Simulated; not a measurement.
# Cost of a DFT run on NaSrPO₄

```yaml
crystal:
  lattice:
    - [7.116793, 0.0, 0.0]
    - [0.0, 5.508311, 0.0]
    - [0.0, 0.0, 9.774439]
  atoms:
    - { symbol: Na, position: [0.174566, 0.25, 0.428886] }
    - { symbol: Na, position: [0.825434, 0.75, 0.571114] }
    - { symbol: Na, position: [0.325434, 0.75, 0.928886] }
    - { symbol: Na, position: [0.674566, 0.25, 0.071114] }
    - { symbol: Sr, position: [0.490922, 0.25, 0.698463] }
    - { symbol: Sr, position: [0.509078, 0.75, 0.301537] }
    - { symbol: Sr, position: [0.009078, 0.75, 0.198463] }
    - { symbol: Sr, position: [0.990922, 0.25, 0.801537] }
    - { symbol: P, position: [0.230394, 0.25, 0.079132] }
    - { symbol: P, position: [0.769606, 0.75, 0.920868] }
    - { symbol: P, position: [0.269606, 0.75, 0.579132] }
    - { symbol: P, position: [0.730394, 0.25, 0.420868] }
    - { symbol: O, position: [0.303547, 0.481646, 0.152375] }
    - { symbol: O, position: [0.696453, 0.518354, 0.847625] }
    - { symbol: O, position: [0.196453, 0.518354, 0.652375] }
    - { symbol: O, position: [0.696453, 0.981646, 0.847625] }
    - { symbol: O, position: [0.803547, 0.481646, 0.347625] }
    - { symbol: O, position: [0.303547, 0.018354, 0.152375] }
    - { symbol: O, position: [0.803547, 0.018354, 0.347625] }
    - { symbol: O, position: [0.196453, 0.981646, 0.652375] }
    - { symbol: O, position: [0.011564, 0.25, 0.077616] }
    - { symbol: O, position: [0.988436, 0.75, 0.922384] }
    - { symbol: O, position: [0.488436, 0.75, 0.577616] }
    - { symbol: O, position: [0.511564, 0.25, 0.422384] }
    - { symbol: O, position: [0.805081, 0.25, 0.571705] }
    - { symbol: O, position: [0.194919, 0.75, 0.428295] }
    - { symbol: O, position: [0.694919, 0.75, 0.071705] }
    - { symbol: O, position: [0.305081, 0.25, 0.928295] }
kpoints:
  mp_grid: { grid: [3, 4, 2] }
scf:
  occupations: { method: fermi_dirac, width: 0.02 }
hamiltonian:
  xc: r2scan
  pseudopotentials: { kind: paw }
output:
  forces: true
  stress: true
  populations: true
  efg:
    quadrupole_moments_barn: { Na: 0.104, Sr: 0.305, O: -0.02558 }
    contact_densities: true
  write_density: true
  write_potential: true
  elf: true
  volumetric_format: npy
```

```sh
dft run input.yaml --threads 1 --pin off --max-ram 2560MiB --backend cpu --events-out ev --progress --plain --runs-dir out
```

It runs on 1 thread of Intel Xeon Platinum 8259CL CPU @ 2.50GHz (Skylake/Cascade Lake) (x86_64; 44 cores open to the job, memory cap 2.5 GiB, no GPU), a shared host with a load of 0.5 a core.

(1) How much time and memory should be set aside?

Results:

(1) About 2.1 min of wall time (2.1 min of CPU time) and 1.6 GiB. The run holds 192 valence electrons in 124 bands, about 9683 plane waves a k-point and 12 irreducible k-points, and took 8 SCF iterations. Times on a shared host vary by tens of per cent.
